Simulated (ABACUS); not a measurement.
# CdAs2 (I4_122) in ABACUS: reference runs

How does CdAs2 come out in PBEsol? The cell is run as given.

Program: ABACUS 3.10.1. These are calculated values, not measurements. Logs are shortened: lines on timing, memory, paths and dates and some standing lists are left out, and cuts for length are marked.

## 1. Starting point

It takes space group I4_122 (No. 98, tetragonal). Conventional cell: a = 8.038 Å, b = 8.038 Å, c = 4.726 Å, α = 90.00°, β = 90.00°, γ = 90.00°. Cd (site symmetry 222) has 4 As at 2.72 Å as nearest neighbours. Around As (site symmetry 2) lie 2 As at 2.44 Å and 2 Cd at 2.72 Å.

The cell is a database's computed one.

## 2. Single point, PBEsol

Contents of INPUT:

```
INPUT_PARAMETERS
suffix              CdAs2
calculation         scf
basis_type          pw
pseudo_dir          ./
symmetry            1
dft_functional      pbesol
ecutwfc             103
pseudo_rcut         7
nspin               1
nbands              60
ks_solver           dav
smearing_method     fd
smearing_sigma      0.00367493
scf_thr             1e-08
scf_nmax            100
mixing_type         broyden
mixing_beta         0.7
cal_force           1
cal_stress          1
kpar                4
```

Contents of STRU:

```
ATOMIC_SPECIES
Cd 112.4140 Cd.upf
As 74.9216 As.upf

LATTICE_CONSTANT
1.8897261246

LATTICE_VECTORS
-4.0190588514 4.0190588514 2.3628173524
4.0190588514 -4.0190588514 2.3628173524
4.0190588514 4.0190588514 -2.3628173524

ATOMIC_POSITIONS
Direct

Cd
0.0
2
0.0000000000 0.0000000000 0.0000000000 1 1 1
0.7500000000 0.2500000000 0.5000000000 1 1 1

As
0.0
4
0.4367069200 0.6250000000 0.3117069200 1 1 1
0.8750000000 0.6867069200 0.3117069200 1 1 1
0.3132930800 0.1250000000 0.6882930800 1 1 1
0.3750000000 0.5632930800 0.6882930800 1 1 1
```

Contents of KPT:

```
K_POINTS
0
Gamma
7 7 7 0 0 0
```

Potentials or basis: PseudoDojo NC SR 0.4.1 PBEsol standard, plane waves.

On the command line:

```
OMP_NUM_THREADS=1 mpirun -np 4 abacus > log
```

running log:

```text
ABACUS v3.10.1

               Atomic-orbital Based Ab-initio Computation at UStc

 ------------------------------------------------------------------------------------

 READING GENERAL INFORMATION
                           global_out_dir = OUT.CdAs2/
                           global_in_card = INPUT
                               pseudo_dir = ./
                              orbital_dir =
                                    DSIZE = 4
                                    GSIZE = 1

 READING UNITCELL INFORMATION
                                    ntype = 2
                  lattice constant (Bohr) = 1.88973
              lattice constant (Angstrom) = 1

 READING ATOM TYPE 1
                               atom label = Cd
                      L=0, number of zeta = 1
                      L=1, number of zeta = 1
                      L=2, number of zeta = 1
             number of atom for this type = 2

 READING ATOM TYPE 2
                               atom label = As
                      L=0, number of zeta = 1
                      L=1, number of zeta = 1
                      L=2, number of zeta = 1
             number of atom for this type = 4

                        TOTAL ATOM NUMBER = 6
DIRECT COORDINATES
    atom                   x                   y                   z     mag                  vx                  vy                  vz
taud_Cd1            0.0000000000        0.0000000000        0.0000000000  0.0000        0.0000000000        0.0000000000        0.0000000000
taud_Cd2            0.7500000000        0.2500000000        0.5000000000  0.0000        0.0000000000        0.0000000000        0.0000000000
taud_As1            0.4367069200        0.6250000000        0.3117069200  0.0000        0.0000000000        0.0000000000        0.0000000000
taud_As2            0.8750000000        0.6867069200        0.3117069200  0.0000        0.0000000000        0.0000000000        0.0000000000
taud_As3            0.3132930800        0.1250000000        0.6882930800  0.0000        0.0000000000        0.0000000000        0.0000000000
taud_As4            0.3750000000        0.5632930800        0.6882930800  0.0000        0.0000000000        0.0000000000        0.0000000000

                          Volume (Bohr^3) = 1030.23
                             Volume (A^3) = 152.665

 Lattice vectors: (Cartesian coordinate: in unit of a_0)
             -4.01906            +4.01906            +2.36282
             +4.01906            -4.01906            +2.36282
             +4.01906            +4.01906            -2.36282
 Reciprocal vectors: (Cartesian coordinate: in unit of 2 pi/a_0)
                   +0           +0.124407           +0.211612
            +0.124407                  +0           +0.211612
            +0.124407           +0.124407                  +0
 The esolver type has been set to : ksdft_pw

                PAO radial cut off (Bohr) = 7

 Read in pseudopotential file is Cd.upf
                     pseudopotential type = NC
          exchange-correlation functional = PBESOL
                 nonlocal core correction = 1
                        valence electrons = 20
                                     lmax = 2
                           number of zeta = 4
                     number of projectors = 6
                           L of projector = 0
[... 5 lines left out ...]
                PAO radial cut off (Bohr) = 7

 Read in pseudopotential file is As.upf
                     pseudopotential type = NC
          exchange-correlation functional = PBESOL
                 nonlocal core correction = 1
                        valence electrons = 15
                                     lmax = 2
                           number of zeta = 3
[... 5 lines left out ...]
                           L of projector = 2
                           L of projector = 2
     initial pseudo atomic orbital number = 56

 SETUP THE ELECTRONS NUMBER
            electron number of element Cd = 20
      total electron number of element Cd = 40
            electron number of element As = 15
      total electron number of element As = 60
            AUTOSET number of electrons:  = 100
                           occupied bands = 50
                                   NBANDS = 60
                                   NLOCAL = 54

%%%%%%%%%%%%%%%%%%%%%%%%%%%%%%%%%%%%%%%%%%%%%%%%%%%%%%%%%%%%%%%%%%%%%%%%%%%%%%%%%%%%%%%%%%%%%%%%%%%%%%%%%%
 Warning: the number of valence electrons in pseudopotential > 12 for Cd: [Kr] 4d10 5s2
 Warning: the number of valence electrons in pseudopotential > 5 for As: [Ar] 3d10 4s2 4p3
 Pseudopotentials with additional electrons can yield (more) accurate outcomes, but may be less efficient.
 If you're confident that your chosen pseudopotential is appropriate, you can safely ignore this warning.
%%%%%%%%%%%%%%%%%%%%%%%%%%%%%%%%%%%%%%%%%%%%%%%%%%%%%%%%%%%%%%%%%%%%%%%%%%%%%%%%%%%%%%%%%%%%%%%%%%%%%%%%%%

 SETUP THE PLANE WAVE BASIS
 energy cutoff for charge/potential (unit:Ry) = 412
            fft grid for charge/potential = [ 75, 75, 75 ]
                        fft grid division = [ 1, 1, 1 ]
        big fft grid for charge/potential = [ 75, 75, 75 ]
                                     nbxx = 421875
                                     nrxx = 421875

 SETUP PLANE WAVES FOR CHARGE/POTENTIAL
                    number of plane waves = 145509
                         number of sticks = 3149

 PARALLEL PW FOR CHARGE/POTENTIAL
     PROC   COLUMNS(POT)             PW
        1           3149         145509
 --------------- sum -------------------
        1           3149         145509
                            number of |g| = 7456
                                  max |g| = 37.2673
                                  min |g| = 0

----------- Double Check Mixing Parameters Begin ------------
mixing_type: broyden
mixing_beta: 0.7
mixing_gg0: 1
mixing_gg0_min: 0.1
mixing_ndim: 8
----------- Double Check Mixing Parameters End ------------

 LATTICE VECTORS: (CARTESIAN COORDINATE: IN UNIT OF A0)
             -4.01906            +4.01906            +2.36282
             +4.01906            -4.01906            +2.36282
             +4.01906            +4.01906            -2.36282
                       right hand lattice = 1
[... 25 lines left out ...]
                                       S1 = 0
                                       S3 = 0
                                       S4 = 0
                                       S6 = 0
                              POINT GROUP = D_2
                                       C2 = 5
                                       C3 = 0
                                       C4 = 2
                                       C6 = 0
                                       S1 = 0
                                       S3 = 0
                                       S4 = 0
                                       S6 = 0
               POINT GROUP IN SPACE GROUP = D_4

 SETUP K-POINTS
                                    nspin = 1
                   Input type of k points = Monkhorst-Pack(Gamma)
                                   nkstot = 343
                       right hand lattice = 1
(for reciprocal lattice: )
                             BRAVAIS TYPE = 6
                     BRAVAIS LATTICE NAME = 06. Tetrogonal I (body-centered)
                                    ibrav = 6
                       right hand lattice = 1
(for k-lattice: )
                             BRAVAIS TYPE = 6
                     BRAVAIS LATTICE NAME = 06. Tetrogonal I (body-centered)
                                    ibrav = 6
                       right hand lattice = 1
                        ROTATION MATRICES = 16
                               nkstot_ibz = 40
K-POINTS REDUCTION ACCORDING TO SYMMETRY
     IBZ    DIRECT_X    DIRECT_Y    DIRECT_Z  WEIGHT  ibz2bz
       1  0.00000000  0.00000000  0.00000000  0.0029       0
       2 -0.14285714  0.00000000  0.14285714  0.0233       1
       3 -0.28571429  0.00000000  0.28571429  0.0233       2
       4 -0.42857143  0.00000000  0.42857143  0.0233       3
       5 -0.14285714 -0.14285714  0.28571429  0.0233       8
       6 -0.14285714 -0.28571429  0.42857143  0.0466       9
[... 22 lines left out ...]
      29  0.42857143  0.14285714 -0.42857143  0.0233      83
      30  0.28571429  0.28571429 -0.42857143  0.0233      89
[... 10 further k points ...]

                               nkstot now = 40
[... K-POINTS DIRECT COORDINATES: 40 rows ...]

           k-point number in this process = 10
       minimum distributed K point number = 10
[... stars of the k points ...]

[... K-POINTS CARTESIAN COORDINATES: 10 rows ...]

[... K-POINTS DIRECT COORDINATES: 10 rows ...]

 SETUP PLANE WAVES FOR WAVE FUNCTIONS
     energy cutoff for wavefunc (unit:Ry) = 103
              fft grid for wave functions = [ 75, 75, 75 ]
                    number of plane waves = 21423
                         number of sticks = 879

 PARALLEL PW FOR WAVE FUNCTIONS
     PROC   COLUMNS(POT)             PW
        1            879          21423
 --------------- sum -------------------
        1            879          21423

 SETUP NONLOCAL PSEUDOPOTENTIALS IN PLANE WAVE BASIS
 Cd non-local projectors:
 projector 1 L=0
 projector 2 L=0
 projector 3 L=1
 projector 4 L=1
 projector 5 L=2
 projector 6 L=2
 As non-local projectors:
 projector 1 L=0
 projector 2 L=0
 projector 3 L=1
 projector 4 L=1
 projector 5 L=2
 projector 6 L=2
      TOTAL NUMBER OF NONLOCAL PROJECTORS = 108

 Init Non-Local PseudoPotential table :
 Init Non-Local-Pseudopotential done.

                                     npwx = 18221

 Make real space PAO into reciprocal space.
       max mesh points in Pseudopotential = 701
     dq(describe PAO in reciprocal space) = 0.01
                                    max q = 1222

 number of pseudo atomic orbitals for Cd is 4
WARNING: norm of atomic wavefunction # 3 of atomic type Cd is 0.999996, renormalized
WARNING: norm of atomic wavefunction # 4 of atomic type Cd is 0.997645, renormalized

 number of pseudo atomic orbitals for As is 3
WARNING: norm of atomic wavefunction # 2 of atomic type As is 0.99998, renormalized
WARNING: norm of atomic wavefunction # 3 of atomic type As is 0.998504, renormalized

 -------------------------------------------
[... 6 lines left out ...]

 Notice: Threshold on eigenvalues was too large.
 hsover_error=1 > DRHO=0.176364
 Origin diag ethr = 0.01
 New diag ethr = 0.000176364

 Density error is 0.176747988891
                          Error Threshold = 0.000176363618725
----------------------------------------------------------
     Energy           Rydberg                 eV
----------------------------------------------------------
 E_KohnSham     -1548.2648090603     -21065.2234161026
 E_Harris       -1551.7360427680     -21112.4519736165
 E_Fermi        0.6620128473         9.0071468720
----------------------------------------------------------
[... 75 lines left out ...]
 Density error is 5.36658752372e-09
                          Error Threshold = 3.30012415216e-11
----------------------------------------------------------
     Energy           Rydberg                 eV
----------------------------------------------------------
 E_KohnSham     -1548.3114178978     -21065.8575618690
 E_KS(sigma->0) -1548.3113985760     -21065.8572989826
 E_Harris       -1548.3105558127     -21065.8458325997
 E_band         -145.4016261483      -1978.2906140827
 E_one_elec     -972.6450100968      -13233.5142685846
 E_Hartree      519.4794052145       7067.8799045682
 E_xc           -284.2068224518      -3866.8321958194
 E_Ewald        -810.9389519200      -11033.3904762604
 E_entropy(-TS) -0.0000386436        -0.0005257728
 E_descf        0.0000000000         0.0000000000
 E_exx          0.0000000000         0.0000000000
 E_Fermi        0.6601343551         8.9815886746
----------------------------------------------------------

 charge density convergence is achieved
 final etot is -21065.857562 eV
 EFERMI = 8.9815886746 eV

 STATE ENERGY(eV) AND OCCUPATIONS    NSPIN == 1
 1/10 kpoint (Cartesian) = 0.0000 0.0000 0.0000 (18203 pws)
       1       -93.3181     0.00583090
       2       -93.3181     0.00583090
       3       -54.4136     0.00583090
       4       -54.4136     0.00583090
       5       -54.4012     0.00583090
       6       -54.4012     0.00583090
[... 362 lines left out ...]
      59        15.2559    2.96157e-56
      60        15.9440    3.12508e-62

[... levels at 4 further k points ...]

------------------------------------------------------------------------------------------
 TOTAL-FORCE (eV/Angstrom)
------------------------------------------------------------------------------------------
                       Cd1         0.0000000000         0.0000000000         0.0000000000
                       Cd2         0.0000000000         0.0000000000         0.0000000000
                       As1         0.0000000000        -0.0988349584         0.0000000000
                       As2        -0.0988349584         0.0000000000         0.0000000000
                       As3         0.0000000000         0.0988349584         0.0000000000
                       As4         0.0988349584         0.0000000000         0.0000000000
------------------------------------------------------------------------------------------

----------------------------------------------------------------
 TOTAL-STRESS (KBAR)
----------------------------------------------------------------
        -9.9301816539         0.0000000000        -0.0000000000
         0.0000000000        -9.9301816539         0.0000000000
         0.0000000000         0.0000000000       -16.3499351933
----------------------------------------------------------------
 TOTAL-PRESSURE: -12.070100 KBAR

 --------------------------------------------
 !FINAL_ETOT_IS -21065.8575618689719704 eV
 --------------------------------------------
```

Run time: 3 min. Hardware: 4 MPI ranks of Intel Xeon 6975P-C (Granite Rapids), shared host; peak memory 2.4 GiB.

Results:

```yaml
Free_energy: -21065.8576 eV
Pressure: -1.2 GPa
Largest_force: 0.099 eV/Å
Band_gap_on_the_k_mesh: 0.24 eV, indirect (least direct gap 1.04 eV)
```

Forces on the atoms (eV/Å):
```
Cd   0.000  0.000  0.000
Cd   0.000  0.000  0.000
As   0.000 -0.099  0.000
As  -0.099  0.000  0.000
As   0.000  0.099  0.000
As   0.099  0.000  0.000
```

Levels at points of the mesh, in eV from the valence-band top:
| k point | band 47 | band 48 | band 49 | band 50 | band 51 | band 52 | band 53 | band 54 |
| --- | --- | --- | --- | --- | --- | --- | --- | --- |
| (0.00, 0.00, 0.00) | -1.97 | -1.96 | -0.81 | -0.81 | 0.24 | 2.96 | 3.23 | 3.23 |

Caveat: an odd mesh through Γ misses points on the zone boundary, where band edges often lie. As with any semilocal functional, this PBEsol gap is likely too small.
